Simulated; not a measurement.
A plane-wave DFT run (scalar-relativistic PAW potentials unless the input names others): input and command.

```yaml
crystal:
  lattice:
    - [5.1048960585, 0.0, 0.0]
    - [-2.5524480292, 4.4209696703, 0.0]
    - [0.0, 0.0, 5.5846859247]
  atoms:
    - { symbol: Si, position: [0.4951243569, -0.0031250205, 0.0] }
    - { symbol: Si, position: [0.494809054, 0.4993212382, 0.3333333333] }
    - { symbol: Si, position: [-0.0076372047, 0.4965596765, 0.6666666667] }
    - { symbol: O, position: [0.4147791534, 0.2063445818, 0.1658982502] }
    - { symbol: O, position: [0.2168810797, 0.4154571102, 0.493269871] }
    - { symbol: O, position: [0.7998052286, 0.2164098308, 0.8273716208] }
    - { symbol: O, position: [0.5829258627, 0.7904179365, 0.1674350831] }
    - { symbol: O, position: [0.8009544344, 0.5836038195, 0.506730129] }
    - { symbol: O, position: [0.215731874, 0.8004831855, 0.8392950459] }
basis:
  ecutwfc: "200 eV"
kpoints:
  mp_grid: { grid: [6, 6, 4] }
hamiltonian:
  xc: pbe
scf:
  occupations: { method: gaussian, width: 0.05 }
  mixing: { preconditioner: resta }
output:
  forces: true
  eigenvalues: true
  stress: true
```

```bash
dft run input.yaml --threads 2 --pin off --max-ram 5120MiB --backend cpu --events-out ev --progress --plain --runs-dir out
```

Abridged log:
```
Warning: basis.ecutwfc = 200 eV is below the records' recommended 420 eV, and the density's cutoff is lower with it unless basis.ecutrho_ratio is high enough to keep the records' density cutoff: compare with a run at a higher cutoff
Pseudopotentials: kind: paw
Pseudopotential: Si, paw, valence charge 4, recommended cutoff 420 eV (normal)
Pseudopotential: O, paw, valence charge 6, recommended cutoff 420 eV (normal)
Functional definition: PBE
Crystal: 9 atoms, lattice volume = 126.038 Å³
Basis set: ecut = 200 eV, 799 PW (Γ), exchange–correlation on 48×48×54 points (8 copies of the dense FFT grid, shifted against one another)
Bands: 33, of which v1, the nominal top of the filled ones, is band 24 counted from 1 (23 counted from 0)
Symmetry: 1 space group operations
Space group: P1 (ITA 1), of the structure as read, at distance tolerance 5.0e-5 Å
k-points: 76 of 144 (time reversal used)
Initial density: superposition of atomic densities (neutral atoms: chi_scale 0, normalization atom), corrected by the library's trained network
Initial wavefunctions: pseudopotential atomic-orbital guess
Functional: x = pbe(κ = 0.804, μ = 0.21951497), c = pbe(β = 0.06672455)
SCF iter   1: F=—  HF=-5283.890841 eV  |F-HF|=—  |Δ(HF+E_count)|=         —  Δρ=1.35e-1  dr2=8.97e0  ethr=1.77e-3  ⟨swp⟩=6.1  Hψ=12457  notcnv=0  defer=24
SCF iter   2: F=—  HF=-5280.712616 eV  |F-HF|=—  |Δ(HF+E_count)|=    3.18e0  Δρ=4.11e-2  dr2=4.89e-1  ethr=1.77e-3  ⟨swp⟩=3.1  Hψ=6015  notcnv=0  defer=138
SCF iter   3: F=—  HF=-5280.697945 eV  |F-HF|=—  |Δ(HF+E_count)|=   1.47e-2  Δρ=1.81e-2  dr2=1.12e-1  ethr=1.02e-3  ⟨swp⟩=2.0  Hψ=2916  notcnv=0  defer=62
automatic band count: iteration 3 solves 32 bands in place of 33: the levels show a gap, and the empty bands left out lie too high to hold charge; the band table lists the bands solved (type scf.n_extra_bands for more)
SCF iter   4: F=—  HF=-5280.696245 eV  |F-HF|=—  |Δ(HF+E_count)|=   1.70e-3  Δρ=6.71e-4  dr2=1.84e-4  ethr=2.33e-4  ⟨swp⟩=3.0  Hψ=4251  notcnv=0  defer=62
SCF iter   5: F=—  HF=-5280.696329 eV  |F-HF|=—  |Δ(HF+E_count)|=   8.46e-5  Δρ=1.56e-4  dr2=2.60e-5  ethr=3.84e-7  ⟨swp⟩=2.0  Hψ=4194  notcnv=0  defer=62
SCF iter   6: F=—  HF=-5280.698587 eV  |F-HF|=—  |Δ(HF+E_count)|=   2.26e-3  Δρ=5.55e-5  dr2=3.14e-6  ethr=5.42e-8  ⟨swp⟩=2.0  Hψ=4220  notcnv=0  defer=62
SCF iter   7: F=—  HF=-5280.698588 eV  |F-HF|=—  |Δ(HF+E_count)|=   1.50e-7  Δρ=1.53e-5  dr2=2.84e-7  ethr=6.55e-9  ⟨swp⟩=2.1  Hψ=3909  notcnv=0  defer=62
SCF iter   8: F=-5280.698588 eV  HF=-5280.698588 eV  |F-HF|=4.35e-9  |Δ(HF+E_count)|=   3.95e-8  Δρ=3.21e-6  dr2=1.39e-8  ethr=2.08e-10  ⟨swp⟩=9.9  Hψ=10775  notcnv=0
SCF 1 converged in 8 iterations: F = -5280.698588 eV  dr2 = 1.39e-8
SCF converged after 8 iterations
Free energy (F): -5280.698588 eV
Harris-Foulkes:  -5280.698588 eV  (|F-HF|=4.35e-9)
Internal energy: -5280.698588 eV  (E = F + TS)
E sigma→0 (E₀):  -5280.698588 eV
Fermi energy:    4.375371 eV
--- Forces (eV/Å), atoms counted from 1 ---
  atom   1  Si     1.48782531     1.23078541     0.43694337
  atom   2  Si     2.22042260     0.29721851    -0.56230610
  atom   3  Si     2.68546906     1.32034447     0.12535208
  atom   4  O     -0.31258384     0.11019194     0.19711337
  atom   5  O     -2.32757288    -0.53054390     1.81125796
  atom   6  O     -0.41622275    -2.07638977     1.54600092
  atom   7  O      0.37349031     0.49780741    -0.18697040
  atom   8  O     -2.30180702     0.69331850    -1.77781458
  atom   9  O     -1.40774253    -1.54216033    -1.58957741
--- Stress (GPa, compression-positive) ---
        6.434708       0.520240       1.154129
        0.520241       5.490253      -2.591171
        1.154130      -2.591166       5.112468
  P = ⅓ Tr σ = 5.6791 GPa (56.791 kbar)
```

Apart from outputs and empty bands, the input differs from a reference run on usual settings in scf.mixing.preconditioner: not typed → "resta"; basis.ecutwfc: 420 → "200 eV". The reference, at the same geometry (not necessarily relaxed), gave pressure 2.32 GPa, largest force 4.032 eV/Å, gap on the mesh 5.54 eV. This run converged in 8 SCF iterations (reference: 7) with an energy at zero smearing 4.5 eV/atom above the reference's, pressure 5.68 GPa, largest force 2.997 eV/Å, gap on the mesh 4.75 eV. Its cutoff is looser than usual, and the result moved.

The run took 4 s on 2 threads of Intel(R) Xeon(R) CPU @ 2.60GHz (Ice Lake) (shared host), peak memory 0.4 GiB.